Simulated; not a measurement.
# MgRh: under pressure

One table from this session's results is given with a row withheld; the runs are named, their logs left out.

Computed with an electronic-structure code (DFT r2SCAN, scalar-relativistic, plane waves, PAW, unless a step's input says otherwise).

1 further run of the same task is left out (set aside as unsound or not needed).

### The structure to begin with

It takes space group Pm-3m (No. 221, cubic). The conventional cell has a = 3.090 Å, b = 3.090 Å, c = 3.090 Å, α = 90.00°, β = 90.00°, γ = 90.00°. Mg (site symmetry m-3m) is surrounded by 8 Rh at 2.68 Å. Rh (site symmetry m-3m) is surrounded by 8 Mg at 2.68 Å.

Structure file:

```cif
data_structure
_symmetry_space_group_name_H-M 'Pm-3m'
_symmetry_Int_Tables_number 221
_cell_length_a 3.0904
_cell_length_b 3.0904
_cell_length_c 3.0904
_cell_angle_alpha 90.000
_cell_angle_beta 90.000
_cell_angle_gamma 90.000
_cell_volume 29.51
loop_
_atom_site_label
_atom_site_type_symbol
_atom_site_symmetry_multiplicity
_atom_site_Wyckoff_symbol
_atom_site_fract_x
_atom_site_fract_y
_atom_site_fract_z
_atom_site_occupancy
Mg1 Mg 1 a 0.00000 0.00000 0.00000 1
Rh1 Rh 1 b 0.50000 0.50000 0.50000 1
```

It is the result of an earlier relaxation at this level (volume 14.76 Å³/atom; gap on the mesh: none (metal)).

Set-up of the first run:

File input.yaml:

```yaml
crystal:
  lattice:
    - [3.1196240634, 0.0, 0.0]
    - [0.0, 3.1196240634, 0.0]
    - [0.0, 0.0, 3.1196240634]
  atoms:
    - { symbol: Mg, position: [0.0, 0.0, 0.0] }
    - { symbol: Rh, position: [0.5, 0.5, 0.5] }
basis:
  ecutwfc: 500
kpoints:
  mp_grid: { grid: [14, 14, 14] }
hamiltonian:
  xc: r2scan
scf:
  occupations: { method: gaussian, width: 0.1 }
output:
  forces: true
  stress: true
  eigenvalues: true
relax:
  adjacent_minimum: "off"
  f_tol: 0.008
  max_steps: 50
  cell: { stress_tol: 0.08, p_target: -3.0 }
```

On the command line:

```console
$ dft run input.yaml --threads 1 --pin off --max-ram 2560MiB --backend cpu --events-out ev --progress --plain --runs-dir out
```

Among the steps run: Target pressure -3 GPa; 3 GPa; Target pressure 8 GPa; Relaxing at 15 GPa; 30 GPa; Relaxing at 60 GPa.

One table of the session follows, with a row left open; its other results are not shown here.

It belongs to the step «Volume, cell and gap against pressure». Lengths are those of the vectors of the cell that was run:

```
P (GPa)  V (Å³/atom)  a (Å)  b (Å)  c (Å)  ΔH (eV/atom)
     -3        15.12  3.116  3.116  3.116        -0.280
      0        14.76  3.090  3.090  3.090         0.000
      3        14.43  3.067  3.067  3.067         0.273
      8            ?      ?      ?      ?             ?
     15        13.42  2.994  2.994  2.994         1.314
     30        12.53  2.927  2.927  2.927         2.526
     60        11.36  2.832  2.832  2.832         4.754
```

Estimate the missing values for P (GPa) = 8.

Worked estimate for «V (Å³/atom)». A straight line through the neighbours (3, 14.43) and (15, 13.42) gives 14.43 + (13.42 − 14.43) × (8 − 3) / (15 − 3) = 14.01; a parabola fitted to 4 rows on both sides gives 13.98.

The run gave: V (Å³/atom): 13.96; a (Å): 3.034; b (Å): 3.034; c (Å): 3.034; ΔH (eV/atom): 0.716. In «V (Å³/atom)» the line misses by +0.05 and the parabola by +0.02.

ΔH is E + PV over the energy at zero pressure; a, b and c are the vectors of the computed cell. 

Timing: 7 timed runs behind this (inputs of 2 atoms) took 22 to 33 s of wall time each (median 28 s), on one thread of Arm Neoverse V1. Of these: r2SCAN cell relaxation, 33 s. The hosts were shared, and the program was a development build.
